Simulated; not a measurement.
# Response of NaIn to small distortions

```
Na In
1.0
     0.00000    3.66600    3.66600
     3.66600    0.00000    3.66600
     3.66600    3.66600    0.00000
Na In
2 2
Direct
  0.00000 0.00000 0.00000
  0.25000 0.25000 0.25000
  0.50000 0.50000 0.50000
  0.75000 0.75000 0.75000
```

Atoms are numbered in the order listed.

Conventional cell: a = 7.332 Å, b = 7.332 Å, c = 7.332 Å, α = 90.00°, β = 90.00°, γ = 90.00°. Na (atom 1) has 4 In at 3.17 Å and 4 Na at 3.17 Å as nearest neighbours. In (atom 3) is surrounded by 4 Na at 3.17 Å and 4 In at 3.17 Å.

The cell is COD entry 1538895, as deposited and not checked against the literature; nothing was relaxed.

No spin–orbit coupling, which matters for the heavy atoms here.

The calculation used DFT, PBEsol, all-electron LAPW, scalar-relativistic.

Settings: a Γ-centred 9×9×9 k mesh, Fermi–Dirac smearing of 0.08 eV, basis error target 1 meV/atom, no spin polarisation.

The unchanged cell is at -0.18 GPa.

In a metal, stresses and small energies carry noise from the k mesh.

x, y and z are the Cartesian axes of the cell as listed; fractional coordinates follow a strain, and an engineering shear is twice the off-diagonal strain component.

Question: With this change (equal xy, yz and zx engineering shear strains of -2 %), what becomes of the energy and stress and forces?

Answer: Energy change +2 meV/atom; stress change (xx, yy, zz, yz, xz, xy) 0.05, 0.05, 0.05, 0.49, 0.49, 0.49 GPa, compression positive; change of the force on In3 (0.027, 0.027, 0.027) eV/Å.

Question: With this change (equal xy, yz and zx engineering shear strains of -1 %), what becomes of the energy and stress and forces?

Answer: Energy change under 1 meV/atom; stress change (xx, yy, zz, yz, xz, xy) 0.01, 0.01, 0.01, 0.23, 0.23, 0.23 GPa, compression positive; change of the force on In3 (0.014, 0.014, 0.014) eV/Å.

Question: With this change (equal xy, yz and zx engineering shear strains of +1 %), what becomes of the energy and stress and forces?

Answer: Energy change under 1 meV/atom; stress change (xx, yy, zz, yz, xz, xy) 0.01, 0.01, 0.01, -0.22, -0.22, -0.22 GPa, compression positive; change of the force on In4 (0.015, 0.015, 0.015) eV/Å.

Question: With this change (equal xy, yz and zx engineering shear strains of +2 %), what becomes of the energy and stress and forces?

Answer: Energy change +2 meV/atom; stress change (xx, yy, zz, yz, xz, xy) 0.04, 0.04, 0.04, -0.44, -0.44, -0.44 GPa, compression positive; change of the force on In3 (-0.032, -0.032, -0.032) eV/Å.

Timing: 5 timed runs behind this (inputs of 4 atoms) took 70 to 76 s of wall time each (median 73 s), on one thread of Arm Neoverse V1. Launch command: `dft run input.yaml --threads 1 --pin off --max-ram 4096MiB --backend cpu --events-out ev --progress --plain --runs-dir out`. The hosts were shared, so the times are rough. The program was a development build.
